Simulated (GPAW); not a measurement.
Write an ASE script for GPAW 26.7.0 that does the following.

```yaml
Task: equation of state
Functional: PBEsol
Potentials_or_basis: PAW data sets generated in the run's folder for this functional
Cutoff: 800 eV
Basis: pw
k_mesh: 10 × 10 × 10
Occupations: fermi-dirac, width 0.05 eV
Spin: no spin polarisation
Maxiter: 150
Eos_scales: "[0.94, 0.96, 0.98, 1.0, 1.02, 1.04, 1.06]"
```

Crystal: NbC (Niobocarbide).

```
CELL_PARAMETERS angstrom
0.00000 2.23455 2.23455
2.23455 0.00000 2.23455
2.23455 2.23455 0.00000
ATOMIC_POSITIONS crystal
Nb 0.00000 0.00000 0.00000
C 0.50000 0.50000 0.50000
```

The input as run:

run.py

```python
from ase import Atoms
from ase.eos import EquationOfState
from ase.io import Trajectory
from ase.units import GPa
from gpaw import GPAW, PW, setup_paths

setup_paths.insert(0, '.')

atoms = Atoms(['Nb', 'C'],
              cell=[[0.0, 2.23455, 2.23455],
                    [2.23455, 0.0, 2.23455],
                    [2.23455, 2.23455, 0.0]],
              scaled_positions=[[0.0, 0.0, 0.0],
                                [0.5, 0.5, 0.5]],
              pbc=True)

traj = Trajectory('eos.traj', 'w')
volumes, energies = [], []
for x in [0.94, 0.96, 0.98, 1.0, 1.02, 1.04, 1.06]:
    a = atoms.copy()
    a.set_cell(atoms.cell * x**(1 / 3), scale_atoms=True)
    calc = GPAW(mode=PW(800),
                xc='PBEsol',
                kpts={'size': (10, 10, 10), 'gamma': True},
                occupations={'name': 'fermi-dirac', 'width': 0.05},
                nbands=19,
                convergence={'density': 1e-05, 'energy': 1e-05},
                maxiter=150,
                txt=f'eos-{x:.2f}.txt')
    a.calc = calc
    energies.append(a.get_potential_energy(force_consistent=True))
    volumes.append(a.get_volume())
    p = -a.get_stress()[:3].mean() / GPa
    calc.write(f'eos-{x:.2f}.gpw')
    traj.write(a)
    print(f'{x:.2f} {volumes[-1]:10.4f} A^3 {energies[-1]:14.6f} eV {p:9.3f} GPa', flush=True)

v0, e0, B = EquationOfState(volumes, energies, eos='birchmurnaghan').fit()
print(f'V0 = {v0:.4f} A^3, E0 = {e0:.6f} eV, B0 = {B / GPa:.2f} GPa')
```

Potentials or basis: PAW data sets generated in the run's folder for this functional, pw.

The run is started by

```bash
$ gpaw-setup -f PBEsol C Nb
$ OMP_NUM_THREADS=1 python run.py
```

It gave:

```json
{"Equilibrium volume": "10.96 Å³/atom", "Bulk modulus": "321 GPa", "Pressure derivative of the bulk modulus": "4.2"}
```

It took 2.6 min on 1 thread of Arm Neoverse V2 (shared host), peak memory 0.25 GiB.
